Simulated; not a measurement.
## BaTiO3: the effect of functional

The system is BaTiO3.

```
Ba Ti O
1.0
     4.00600    0.00000    0.00000
     0.00000    4.00600    0.00000
     0.00000    0.00000    4.00600
Ba Ti O
1 1 3
Cartesian
  2.0030 2.0030 2.0030
  0.0000 0.0000 0.0000
  0.0000 0.0000 2.0030
  0.0000 2.0030 0.0000
  2.0030 0.0000 0.0000
```

Alike in all runs:

- Program: an electronic-structure code
- Task: band structure
- Potentials or basis: all-electron LAPW, scalar-relativistic
- Basis error allowed: 0.002 eV/atom
- k mesh: 7 × 7 × 7
- Occupations: fermi-dirac, width 0.05 eV
- Spin: no spin polarisation

**Question.** One run gave: gap on the mesh 2.21 eV; pressure -1.6 GPa. Which functional did it use?
A. r2SCAN
B. PBEsol
C. LDA

**Answer.** A.

```csv
functional,cutoff,gap on the mesh (eV),pressure (GPa)
PBEsol,358 eV (chosen from the basis error),1.82,-4.6
LDA,357 eV (chosen from the basis error),1.78,-9.3
r2SCAN,358 eV (chosen from the basis error),2.21,-1.6
```

Caveats: spin-orbit coupling is left out, which moves the levels of the heavy elements.

A k mesh can miss the band edges.

Runs at the PBE level aren't shown here.

Wall times with 5 atoms in the input: LDA band structure, 20 s; PBEsol band structure, 20 s; r2SCAN band structure, 23 s. They ran on 4 threads of Arm Neoverse N1. This isn't a like-for-like benchmark. The hosts were shared with other jobs. The program was a development build.
